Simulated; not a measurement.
**AlPO4: the band gap up the ladder of functionals**

One table from this session's results is given with a row withheld; the runs are named, their logs left out.

Program: an electronic-structure code. PAW datasets, plane waves. Spin-unpolarised throughout; all numbers are computed.

## The structure to begin with

The cell was relaxed beforehand with r2SCAN.

The symmetry is P3_121 (No. 152, trigonal); conventional cell a = 4.948 Å, c = 10.967 Å, 12.92 Å³ an atom. Around Al lie 4 O at 1.74 Å; around P lie 4 O at 1.53 Å; around O lie 1 P at 1.53 Å and 1 Al at 1.74 Å.

Structure file:

Space group P3_121 (No. 152). a = 4.948 Å, b = 4.948 Å, c = 10.967 Å, α = 90.00°, β = 90.00°, γ = 120.00°
```
atom  site  symmetry       x       y       z
  Al    3a       .2.  0.4655  0.0000  0.3333
   P    3b       .2.  0.4654  0.0000  0.8333
   O    6c         1  0.2594  0.4142  0.1170
   O    6c         1  0.4160  0.2939  0.3970
```

The first run:

The input, input.yaml:

```yaml
crystal:
  lattice:
    - [4.9479650563, 0.0, 0.0]
    - [-2.4739825282, 4.2850634358, 0.0]
    - [0.0, 0.0, 10.9665387056]
  atoms:
    - { symbol: Al, position: [0.4654790535, 0.0, 0.3333333333] }
    - { symbol: Al, position: [0.0, 0.4654790535, 0.6666666667] }
    - { symbol: Al, position: [0.5345209465, 0.5345209465, 0.0] }
    - { symbol: P, position: [0.4654275281, 0.0, 0.8333333333] }
    - { symbol: P, position: [0.0, 0.4654275281, 0.1666666667] }
    - { symbol: P, position: [0.5345724719, 0.5345724719, 0.5] }
    - { symbol: O, position: [0.2593614987, 0.4141860076, 0.116952109] }
    - { symbol: O, position: [0.5858139924, 0.8451754911, 0.4502854424] }
    - { symbol: O, position: [0.1548245089, 0.7406385013, 0.7836187757] }
    - { symbol: O, position: [0.8451754911, 0.5858139924, 0.5497145576] }
    - { symbol: O, position: [0.7406385013, 0.1548245089, 0.2163812243] }
    - { symbol: O, position: [0.4141860076, 0.2593614987, 0.883047891] }
    - { symbol: O, position: [0.4159800784, 0.2939024682, 0.3969927545] }
    - { symbol: O, position: [0.7060975318, 0.1220776103, 0.7303260879] }
    - { symbol: O, position: [0.8779223897, 0.5840199216, 0.0636594212] }
    - { symbol: O, position: [0.1220776103, 0.7060975318, 0.2696739121] }
    - { symbol: O, position: [0.5840199216, 0.8779223897, 0.9363405788] }
    - { symbol: O, position: [0.2939024682, 0.4159800784, 0.6030072455] }
kpoints:
  mp_grid: { grid: [6, 6, 2] }
  band_path:
    path:
      - [[0.0, 0.0, 0.0], [0.5, -1.828915628652e-18, 1.281740532249e-33], [0.3333333333333, 0.3333333333333, 2.563481064498e-33], [0.0, 0.0, 0.0], [0.0, -6.467829872506e-51, 0.5], [0.5, -1.828915628652e-18, 0.5], [0.3333333333333, 0.3333333333333, 0.5], [0.0, -6.467829872506e-51, 0.5]]
      - [[0.5, -1.828915628652e-18, 0.5], [0.5, -1.828915628652e-18, 1.281740532249e-33]]
      - [[0.3333333333333, 0.3333333333333, 0.5], [0.3333333333333, 0.3333333333333, 2.563481064498e-33]]
    npoints: 10
hamiltonian:
  xc: pbe
scf:
  occupations: { method: fermi_dirac, width: 0.02 }
  n_extra_bands: 8
output:
  forces: true
  stress: true
  eigenvalues: true
```

Steps of the session up to this table: PBE bands along the symmetry lines; Single point with r2SCAN; HSE06; Single point with PBE0.

One of the session's tables, all rows but one given; the rest of the session is left out.

```
 level  gap (eV)
   PBE         ?
r2SCAN      6.53
 HSE06      7.72
  PBE0      8.48
```

Estimate the missing values for PBE.

**Answer.** gap (eV): 5.88. In the column «gap (eV)» it is the lowest.

What this shows: PBE gives the least gap, 5.88 eV, and PBE0 the largest, 8.48 eV. PBE reaches 76 % of the HSE06 value, and r2SCAN 85 %. PBE0 lies 0.76 eV above HSE06, which differs from it by screening the long-range exchange.

To keep in mind: Warnings in the runs' records: stress scf threshold loose, stress exchange threshold loose.

Wall time of the runs with 18 atoms in the input: r2SCAN single point, 8.9 s; PBE band structure, 10 s; HSE06 single point, 90 s; PBE0 single point, 91 s. They ran on one NVIDIA H100 GPU, with 4 threads of AMD EPYC 7R13 (Zen 3). Each time covers all that its run computed. The hosts were shared, and the program was a development build.
